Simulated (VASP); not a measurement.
Set up this calculation in VASP 6.6.1, as the native input.

```yaml
Task: relaxation of cell and atoms
Functional: PBEsol
Potentials_or_basis: VASP PAW PBE potentials, release 64 (Nb_sv, B)
Cutoff: 520 eV
k_mesh: 15 × 15 × 12
Occupations: gaussian, width 0.3 eV
Spin: no spin polarisation
Further_INCAR_settings: ALGO = Fast; EDIFF = 1e-07; IBRION = 2; EDIFFG = -0.002; NSW = 80; ISIF = 3
```

The structure of NbB2 lies in POSCAR:

```
NbB2                                    
1.0
    3.0956771862     -0.0000000000      0.0000000000
   -1.5478385931      2.6809350891     -0.0000000000
   -0.0000000000     -0.0000000000      3.2885704998
  Nb              B             
     1     2
Direct
     1.0000000000000000    1.0000000000000000    0.0000000000000000
     0.3333333300000021    0.6666666699999979    0.5000000000000000
     0.6666666699999979    0.3333333300000021    0.5000000000000000
```

The input as run:

INCAR

```
SYSTEM = NbB2
PREC     = Accurate       ! precision mode
ENCUT    = 520            ! plane-wave cutoff, eV
EDIFF    = 1E-7           ! SCF threshold, eV
ISMEAR   = 0              ! smearing method
SIGMA    = 0.3            ! smearing width, eV
LREAL    = .FALSE.        ! projectors in reciprocal space
LASPH    = .TRUE.         ! aspherical terms in the spheres
NELM     = 60             ! most SCF steps
ALGO     = Fast           ! electronic algorithm
ISIF     = 3              ! what is computed and relaxed
LWAVE    = .FALSE.        ! write WAVECAR
LCHARG   = .FALSE.        ! write CHGCAR
GGA      = PS             ! functional
IBRION   = 2              ! ionic algorithm
NSW      = 80             ! ionic steps
EDIFFG   = -0.002         ! ionic threshold
KPAR     = 4
```

KPOINTS

```
regular mesh
0
G
  15 15 12
  0 0 0
```

Potentials or basis: VASP PAW PBE potentials, release 64 (Nb_sv, B).

The run is started by

```console
$ cat potpaw_PBE.64/Nb_sv/POTCAR potpaw_PBE.64/B/POTCAR > POTCAR
$ mpirun -np 4 vasp_std > vasp.out
```

Results of the run:

The energy gained by relaxing is 0.0 meV/atom. The ionic steps are 3. The pressure after relaxing is 0.0 GPa and the band gap on the k mesh is none (metal or under the smearing width).

Caveat: the PAW data sets were made with another functional, which shifts forces and pressure a little.

Wall time 34 s on 4 MPI ranks on Intel(R) Xeon(R) Platinum 8375C CPU @ 2.90GHz (Ice Lake), on a shared host, peak memory 0.18 GiB a rank.
